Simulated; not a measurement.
## KF (Carobbiite): the effect of functional

KF (Carobbiite):

```xyz
2
Lattice="0.0000 2.6539 2.6539 2.6539 0.0000 2.6539 2.6539 2.6539 0.0000" Properties=species:S:1:pos:R:3 pbc="T T T"
K     0.0000    0.0000    0.0000
F     2.6539    2.6539    2.6539
```

The cell isn't the ideal one: volume scaled by 0.98.

Alike in all runs:

```yaml
Program: an electronic-structure code
Task: single point
Potentials_or_basis: all-electron LAPW, scalar-relativistic
Basis_error_allowed: 0.001 eV/atom
k_mesh: 9 × 9 × 9
Occupations: fermi-dirac, width 0.05 eV
Spin: no spin polarisation
```

Question: One run gave: gap on the mesh 6.94 eV; pressure 0.2 GPa. Which functional did it use?
A. r2SCAN
B. PBEsol
C. LDA

Answer: A.

```tsv
functional	cutoff	gap on the mesh (eV)	pressure (GPa)
LDA	205 eV (chosen from the basis error)	5.90	-3.0
PBEsol	206 eV (chosen from the basis error)	6.14	0.0
r2SCAN	207 eV (chosen from the basis error)	6.94	0.2
```

Caveats: an odd mesh through Γ misses points on the zone boundary, where band edges often lie.

Wall-clock times with 2 atoms in the input: LDA single point, 4.2 s; PBEsol single point, 4.2 s; r2SCAN single point, 6.1 s. They ran on one thread of AMD EPYC 7R43 (Zen 3). Each time covers all that its run computed. The hosts were shared with other jobs. The program was a development build.
